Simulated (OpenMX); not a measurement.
# Si (P-1) in OpenMX: a series of runs

One crystal, Si, is run at these levels: PBE; tasks: single point.

All numbers are computed with OpenMX 3.8.5; they aren't measurements. Logs are shortened: lines on timing, memory, paths and dates and some standing lists are left out, and cuts for length are marked.

## 1. The cell of the first run

The typed cell holds 1 atom: a = 2.634 Å, b = 2.645 Å, c = 2.663 Å, α = 104.47°, β = 103.97°, γ = 120.08°.

This isn't the form of Si at room conditions, which is diamond.

## 2. Single point, PBE (cell strained at random at fixed volume)

Input file Si.dat:

```
System.CurrrentDirectory             ./
System.Name                          Si
DATA.PATH                            ./DFT_DATA13
level.of.stdout                      1
level.of.fileout                     0
Species.Number                       1
<Definition.of.Atomic.Species
  Si  Si7.0-s1p1d1           Si_PBE13
Definition.of.Atomic.Species>

Atoms.Number                         1
Atoms.SpeciesAndCoordinates.Unit     FRAC
<Atoms.SpeciesAndCoordinates
    1  Si   -0.0137780000   -0.0156330000   -0.0005400000   2.000  2.000
Atoms.SpeciesAndCoordinates>

Atoms.UnitVectors.Unit               Ang
<Atoms.UnitVectors
    -1.6102950000    1.6191080000    1.3123700000
     1.6182950000   -1.6205360000    1.3239860000
     1.6327600000    1.6430010000   -1.3141290000
Atoms.UnitVectors>

scf.XcType                           GGA-PBE
scf.SpinPolarization                 off
scf.ElectronicTemperature            580.226
scf.energycutoff                     300.0
scf.maxIter                          100
scf.EigenvalueSolver                 band
scf.Kgrid                            13 13 13
scf.Mixing.Type                      rmm-diisk
scf.Init.Mixing.Weight               0.05
scf.Min.Mixing.Weight                0.001
scf.Max.Mixing.Weight                0.3
scf.Mixing.History                   25
scf.Mixing.StartPulay                8
scf.criterion                        1.0e-8
scf.stress.tensor                    on
MD.Type                              nomd
```

Potentials or basis: OpenMX 2013 PBE set, Si7.0-s1p1d1, grid cutoff 300 Ry.

Started as:

```bash
$ openmx Si.dat -nt 1 > Si.std
```

Si.out:

```text
Required cutoff energy (Ryd) for 3D-grids = 300.0000
      Used cutoff energy (Ryd) for 3D-grids = 290.2430, 288.9734, 296.1196
  Num. of grids of a-, b-, and c-axes = 21, 21, 24

  Num.Grid1.    21
  Num.Grid2.    21
  Num.Grid3.    24

  Cell_Volume =     94.334065540862 (Bohr^3)
  GridVol     =      0.008912893570 (Bohr^3)
  Cell vectors (bohr) of the grid cell (gtv)
    gtv_a = -0.144905538609,  0.145698593615,  0.118096175982
    gtv_b =  0.145625434223, -0.145827094982,  0.119141464415
    gtv_c =  0.128561208546,  0.129367570373, -0.103472655152
    |gtv_a| =  0.237007177281
    |gtv_b| =  0.238048308683
    |gtv_c| =  0.209691542441

***********************************************************

***********************************************************
                  SCF history at MD= 1
***********************************************************

   SCF=   1  NormRD=  1.000000000000  Uele= -1.147509310211
   SCF=   2  NormRD=  0.518702925559  Uele= -1.149877677931
   SCF=   3  NormRD=  0.484376586865  Uele= -1.152675050790
   SCF=   4  NormRD=  0.343588948287  Uele= -1.163233344970
   SCF=   5  NormRD=  0.243598045880  Uele= -1.169925431301
   SCF=   6  NormRD=  0.172673893298  Uele= -1.174308169180
   SCF=   7  NormRD=  0.122385974715  Uele= -1.177246173691
   SCF=   8  NormRD=  0.086737275153  Uele= -1.179248701604
   SCF=   9  NormRD=  0.000979788349  Uele= -1.183863844865
   SCF=  10  NormRD=  0.000025087827  Uele= -1.183873640006
   SCF=  11  NormRD=  0.000001296835  Uele= -1.183875173880
   SCF=  12  NormRD=  0.000000098927  Uele= -1.183875124585
   SCF=  13  NormRD=  0.000000014002  Uele= -1.183875120320

***********************************************************
        Total energy (Hartree) at MD = 1
***********************************************************

  Uele.         -1.183875120320

  Ukin.          1.557765655203
  UH0.        -106.682980737662
  UH1.           0.020213437486
  Una.          -1.671605331868
  Unl.           0.603902398627
  Uxc0.         -0.723853550080
  Uxc1.         -0.723853550080
  Ucore.       103.540607960592
  Uhub.          0.000000000000
  Ucs.           0.000000000000
  Uzs.           0.000000000000
  Uzo.           0.000000000000
  Uef.           0.000000000000
  UvdW           0.000000000000
  Utot.         -4.079803717782

  Note:
[... 19 lines left out ...]
  (see also PRB 72, 045121(2005) for the energy contributions)

  Chemical potential (Hartree)      -0.079721190325

***********************************************************
           Eigenvalues (Hartree) of SCF KS-eq.
***********************************************************

   Chemical Potential (Hatree) =  -0.07972119032521
   Number of States            =   4.00000000000000
   Eigenvalues
              Up-spin           Down-spin

   kloop=0
   k1=  -0.46154 k2=  -0.46154 k3=  -0.46154

    1   -0.21714117991699  -0.21714117991699
    2   -0.19711814607277  -0.19711814607277
    3   -0.06839519118674  -0.06839519118674
    4    0.01447852084709   0.01447852084709
    5    0.02063862125953   0.02063862125953
    6    0.26236908293992   0.26236908293992
    7    0.76853129198082   0.76853129198082
    8    0.83920865309752   0.83920865309752
    9    0.88579250998573   0.88579250998573

   kloop=1
   k1=  -0.46154 k2=  -0.46154 k3=  -0.38461

    1   -0.27310651824186  -0.27310651824186
    2   -0.24277754133184  -0.24277754133184
    3    0.01305460561303   0.01305460561303
    4    0.04544006859256   0.04544006859256
    5    0.10731592151562   0.10731592151562
    6    0.28049373005931   0.28049373005931
    7    0.67611990525649   0.67611990525649
    8    0.85050856789461   0.85050856789461
    9    0.86531945092966   0.86531945092966

   [... 1096 further k-points ...]

   kloop=1098
   k1=   0.00000 k2=  -0.00000 k3=   0.00000

    1   -0.62206681923313  -0.62206681923313
    2    0.26585698863954   0.26585698863954
    3    0.30181359429893   0.30181359429893
    4    0.32406103401150   0.32406103401150
    5    0.41548039372714   0.41548039372714
    6    0.43251669267683   0.43251669267683
    7    0.47255319695047   0.47255319695047
    8    0.48223694023488   0.48223694023488
    9    0.70850670983492   0.70850670983492

***********************************************************
                   Mulliken populations
***********************************************************

  Total spin moment (muB)   0.000000000

                    Up spin      Down spin     Sum           Diff
      1   Si      2.000000000  2.000000000   4.000000000   0.000000000

 Sum of MulP: up   =     2.00000 down          =     2.00000
              total=     4.00000 ideal(neutral)=     4.00000

  Decomposed Mulliken populations

    1   Si          Up spin      Down spin     Sum           Diff
            multiple
  s           0    0.718715482  0.718715482   1.437430964   0.000000000
   sum over m      0.718715482  0.718715482   1.437430964   0.000000000
   sum over m+mul  0.718715482  0.718715482   1.437430964   0.000000000
  px          0    0.357039752  0.357039752   0.714079505   0.000000000
  py          0    0.357289798  0.357289798   0.714579596   0.000000000
  pz          0    0.341022141  0.341022141   0.682044282   0.000000000
   sum over m      1.055351691  1.055351691   2.110703383   0.000000000
   sum over m+mul  1.055351691  1.055351691   2.110703383   0.000000000
  d3z^2-r^2   0    0.046423620  0.046423620   0.092847240   0.000000000
  dx^2-y^2    0    0.021752960  0.021752960   0.043505919   0.000000000
  dxy         0    0.054330296  0.054330296   0.108660593   0.000000000
  dxz         0    0.051599961  0.051599961   0.103199922   0.000000000
  dyz         0    0.051825989  0.051825989   0.103651979   0.000000000
   sum over m      0.225932826  0.225932826   0.451865653   0.000000000
   sum over m+mul  0.225932826  0.225932826   0.451865653   0.000000000

***********************************************************
       xyz-coordinates (Ang) and forces (Hartree/Bohr)
***********************************************************

<coordinates.forces
  1
    1    Si     1.63677   1.64371   1.28416  -0.000012529821 -0.000006503191  0.000000631009
coordinates.forces>

***********************************************************
       Fractional coordinates of the final structure
***********************************************************

     1     Si     0.98622200000000   0.98436700000000   0.99946000000000
```

Run time: 18 s. Hardware: 1 thread of Arm Neoverse V1, shared host; peak memory 0.22 GiB.

These settings aren't checked as converged: the numbers below hold their error.

Results:

```yaml
Free_energy: -111.0218 eV
Pressure: 7.9 GPa
Band_gap_on_the_k_mesh: none (metal or under the smearing width)
```

Caveat: the basis of atomic orbitals isn't converged, which shifts pressures, moduli and gaps.

## 3. Single point, PBE (cell strained at random at fixed volume)

Si.dat: that of step 2 with these lines changed.

```diff
@@ -7,3 +7,3 @@
 <Definition.of.Atomic.Species
-  Si  Si7.0-s1p1d1           Si_PBE13
+  Si  Si7.0-s2p1d1           Si_PBE13
 Definition.of.Atomic.Species>
```

Potentials or basis: OpenMX 2013 PBE set, Si7.0-s2p1d1, grid cutoff 300 Ry.

Started as:

```bash
$ openmx Si.dat -nt 1 > Si.std
```

Si.out:

```text
Required cutoff energy (Ryd) for 3D-grids = 300.0000
      Used cutoff energy (Ryd) for 3D-grids = 290.2430, 288.9734, 296.1196
  Num. of grids of a-, b-, and c-axes = 21, 21, 24

  Num.Grid1.    21
  Num.Grid2.    21
  Num.Grid3.    24

  Cell_Volume =     94.334065540862 (Bohr^3)
  GridVol     =      0.008912893570 (Bohr^3)
  Cell vectors (bohr) of the grid cell (gtv)
    gtv_a = -0.144905538609,  0.145698593615,  0.118096175982
    gtv_b =  0.145625434223, -0.145827094982,  0.119141464415
    gtv_c =  0.128561208546,  0.129367570373, -0.103472655152
    |gtv_a| =  0.237007177281
    |gtv_b| =  0.238048308683
    |gtv_c| =  0.209691542441

***********************************************************

***********************************************************
                  SCF history at MD= 1
***********************************************************

   SCF=   1  NormRD=  1.000000000000  Uele= -1.152350954843
   SCF=   2  NormRD=  0.498900807770  Uele= -1.154611123798
   SCF=   3  NormRD=  0.466695060452  Uele= -1.157215520263
   SCF=   4  NormRD=  0.330699504666  Uele= -1.167409553876
   SCF=   5  NormRD=  0.234174982596  Uele= -1.173926766993
   SCF=   6  NormRD=  0.165780881326  Uele= -1.178218955252
   SCF=   7  NormRD=  0.117346152535  Uele= -1.181106164541
   SCF=   8  NormRD=  0.083054570358  Uele= -1.183077795743
   SCF=   9  NormRD=  0.000761743195  Uele= -1.187620341659
   SCF=  10  NormRD=  0.000021977905  Uele= -1.187625638489
   SCF=  11  NormRD=  0.000000792673  Uele= -1.187626898943
   SCF=  12  NormRD=  0.000000095642  Uele= -1.187626874332
   SCF=  13  NormRD=  0.000000013956  Uele= -1.187626871316

***********************************************************
        Total energy (Hartree) at MD = 1
***********************************************************

  Uele.         -1.187626871316

  Ukin.          1.573579833179
  UH0.        -106.682980737662
  UH1.           0.018662492857
  Una.          -1.679107868902
  Unl.           0.593734894119
  Uxc0.         -0.724730375282
  Uxc1.         -0.724730375282
  Ucore.       103.540607960592
  Uhub.          0.000000000000
  Ucs.           0.000000000000
  Uzs.           0.000000000000
  Uzo.           0.000000000000
  Uef.           0.000000000000
  UvdW           0.000000000000
  Utot.         -4.084964176381

  Note:

  Utot = Ukin+UH0+UH1+Una+Unl+Uxc0+Uxc1+Ucore+Uhub+Ucs+Uzs+Uzo+Uef+UvdW

  Uene:   band energy
  Ukin:   kinetic energy
  UH0:    electric part of screened Coulomb energy
  UH1:    difference electron-electron Coulomb energy
  Una:    neutral atom potential energy
  Unl:    non-local potential energy
  Uxc0:   exchange-correlation energy for alpha spin
  Uxc1:   exchange-correlation energy for beta spin
  Ucore:  core-core Coulomb energy
  Uhub:   LDA+U energy
  Ucs:    constraint energy for spin orientation
  Uzs:    Zeeman term for spin magnetic moment
  Uzo:    Zeeman term for orbital magnetic moment
  Uef:    electric energy by electric field
  UvdW:   semi-empirical vdW energy

  (see also PRB 72, 045121(2005) for the energy contributions)

  Chemical potential (Hartree)      -0.080616400130

***********************************************************
           Eigenvalues (Hartree) of SCF KS-eq.
***********************************************************

   Chemical Potential (Hatree) =  -0.08061640013045
   Number of States            =   4.00000000000004
   Eigenvalues
              Up-spin           Down-spin

   kloop=0
   k1=  -0.46154 k2=  -0.46154 k3=  -0.46154

    1   -0.21671442581148  -0.21671442581148
    2   -0.19688468548052  -0.19688468548052
    3   -0.06860481038471  -0.06860481038471
    4    0.01439943466470   0.01439943466470
    5    0.02095984080570   0.02095984080570
    6    0.26162008629633   0.26162008629633
    7    0.76924469982759   0.76924469982759
    8    0.84003508140994   0.84003508140994
    9    0.88664441031964   0.88664441031964
   10    4.31141535636326   4.31141535636326

   kloop=1
   k1=  -0.46154 k2=  -0.46154 k3=  -0.38461

    1   -0.27284620546504  -0.27284620546504
    2   -0.24262038282991  -0.24262038282991
    3    0.01212965886415   0.01212965886415
    4    0.04382978953299   0.04382978953299
    5    0.10731731061523   0.10731731061523
    6    0.27962278404018   0.27962278404018
    7    0.67675886436867   0.67675886436867
    8    0.85131146928133   0.85131146928133
    9    0.86590924613248   0.86590924613248
   10    3.81311158298233   3.81311158298233

   [... 1096 further k-points ...]

   kloop=1098
   k1=   0.00000 k2=  -0.00000 k3=   0.00000

    1   -0.62599686542920  -0.62599686542920
    2    0.26625563122182   0.26625563122182
    3    0.30225436055947   0.30225436055947
    4    0.32456508068246   0.32456508068246
    5    0.41370686484173   0.41370686484173
    6    0.43353622274989   0.43353622274989
    7    0.47308977690950   0.47308977690950
    8    0.48270252373499   0.48270252373499
    9    0.70865974598753   0.70865974598753
   10    2.89930091170207   2.89930091170207

***********************************************************
                   Mulliken populations
***********************************************************

  Total spin moment (muB)   0.000000000

                    Up spin      Down spin     Sum           Diff
      1   Si      2.000000000  2.000000000   4.000000000   0.000000000

 Sum of MulP: up   =     2.00000 down          =     2.00000
              total=     4.00000 ideal(neutral)=     4.00000

  Decomposed Mulliken populations

    1   Si          Up spin      Down spin     Sum           Diff
            multiple
  s           0    0.655181232  0.655181232   1.310362464   0.000000000
   sum over m      0.655181232  0.655181232   1.310362464   0.000000000
  s           1   -0.045417259 -0.045417259  -0.090834518   0.000000000
   sum over m     -0.045417259 -0.045417259  -0.090834518   0.000000000
   sum over m+mul  0.609763973  0.609763973   1.219527946   0.000000000
  px          0    0.390913840  0.390913840   0.781827680   0.000000000
  py          0    0.391128146  0.391128146   0.782256292   0.000000000
  pz          0    0.380228984  0.380228984   0.760457968   0.000000000
   sum over m      1.162270970  1.162270970   2.324541941   0.000000000
   sum over m+mul  1.162270970  1.162270970   2.324541941   0.000000000
  d3z^2-r^2   0    0.046923946  0.046923946   0.093847893   0.000000000
  dx^2-y^2    0    0.023209146  0.023209146   0.046418292   0.000000000
  dxy         0    0.054872751  0.054872751   0.109745501   0.000000000
  dxz         0    0.051324833  0.051324833   0.102649665   0.000000000
  dyz         0    0.051634381  0.051634381   0.103268762   0.000000000
   sum over m      0.227965057  0.227965057   0.455930114   0.000000000
   sum over m+mul  0.227965057  0.227965057   0.455930114   0.000000000

***********************************************************
       xyz-coordinates (Ang) and forces (Hartree/Bohr)
***********************************************************

<coordinates.forces
  1
    1    Si     1.63677   1.64371   1.28416  -0.000008244395 -0.000002075362  0.000000490099
coordinates.forces>

***********************************************************
       Fractional coordinates of the final structure
***********************************************************

     1     Si     0.98622200000000   0.98436700000000   0.99946000000000
```

It took 20 s on 1 thread of Arm Neoverse V1, shared host; peak memory 0.22 GiB.

What came out:

```
Free energy            : -111.1621 eV
Pressure               : 4.9 GPa
Band gap on the k mesh : none (metal or under the smearing width)
```

Caveat: the basis of atomic orbitals isn't converged, which shifts pressures, moduli and gaps.
